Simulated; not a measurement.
Wires are cut from relaxed bulk CdTe (P6_3mc, not its usual structure, 36.30 Å³/atom, gap on the mesh 0.61 eV); atoms and period are relaxed, and energies count from that bulk.

The calculation used DFT PBE, scalar-relativistic, plane waves, PAW.

Cutoff 420 eV, Gaussian smearing of 0.05 eV, energies at zero smearing, symmetry of each start kept, collinear spin where a moment is listed.

| start | atoms | k mesh | excess energy (eV per host atom) | line energy (eV/Å) | period (Å) | gap on the mesh (eV) | highest filled level or Fermi level under vacuum (eV) | size of the moment (μB per cell) |
| --- | --- | --- | --- | --- | --- | --- | --- | --- |
| [001] wire, 14 host atoms a period | 14 | 1×1×5 | 0.213 | 0.393 | 7.570 | 1.63 | 5.18 | 0.00 |
| [001] wire, 18 host atoms a period | 18 | 1×1×5 | 0.247 | 0.577 | 7.693 | 1.60 | 5.34 | 0.00 |

Spin-orbit coupling is left out, which matters for the bands of heavy elements. An odd mesh misses points on the zone edge, so a gap read on it can be too wide.

Each run keeps its start's symmetry and one magnetic start, so lower states can exist.

Cost: 2 runs of about 92 core-minutes in all, on Intel Xeon Platinum 8488C (Sapphire Rapids) (shared hosts).